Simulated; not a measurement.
Runs of the program on CaC2. The structure is trigonal, space group R-3m (No. 166). Conventional cell: a = 3.889 Å, b = 3.889 Å, c = 11.862 Å, α = 90.00°, β = 90.00°, γ = 120.00°. Ca (site symmetry -3m) has 6 C at 2.62 Å as nearest neighbours. Around C (site symmetry 3m) lie 1 C at 1.26 Å. The cell comes from a database or a generator and needn't be the stable form of this composition.

```tsv
level	cutoff (eV)	gap on the mesh (eV)	pressure (GPa)	largest force (eV/Å)
PBE0	420	5.21	-	1.06
r2SCAN0	500	5.47	-	1.47
HSE06	420	4.45	-	1.03
LDA	420	2.90	(b)	0.39
r2SCAN	500	3.48	-1.9	(a)
PBEsol	420	2.96	-2.6	0.03
```

Alike in all rows: task projected density of states; potentials or basis built-in PAW; no spin polarisation; cell as given; k mesh 5 × 5 × 5; smearing fermi-dirac 0.05 eV.

Task: Fill in the values left out.

Result: (a) 0.69; (b) -5.3.

Caveats: odd divisions of the mesh miss points on the zone boundary, where band edges often lie, so the gap on the mesh can be too wide; the PAW data sets come from PBE, with cores solved anew for the run's functional, which leaves a small shift of forces and pressure; the density of states is complete only up to the lowest level of the last band computed; forces of over 1 eV/Å show positions far from the minimum, so gaps and moduli don't describe the material at rest (some runs).

A k mesh can miss the band edges.

Not every run made on this cell is shown here.

Timing: 6 timed runs behind this (inputs of 3 atoms) took 1.9 to 28 s of wall time each (median 12 s), on 2 threads of Arm Neoverse V1. Launch command: `dft run input.yaml --threads 2 --pin off --max-ram 5632MiB --backend cpu --events-out ev --progress --plain --runs-dir out`. The hosts were shared, and the program was a development build.
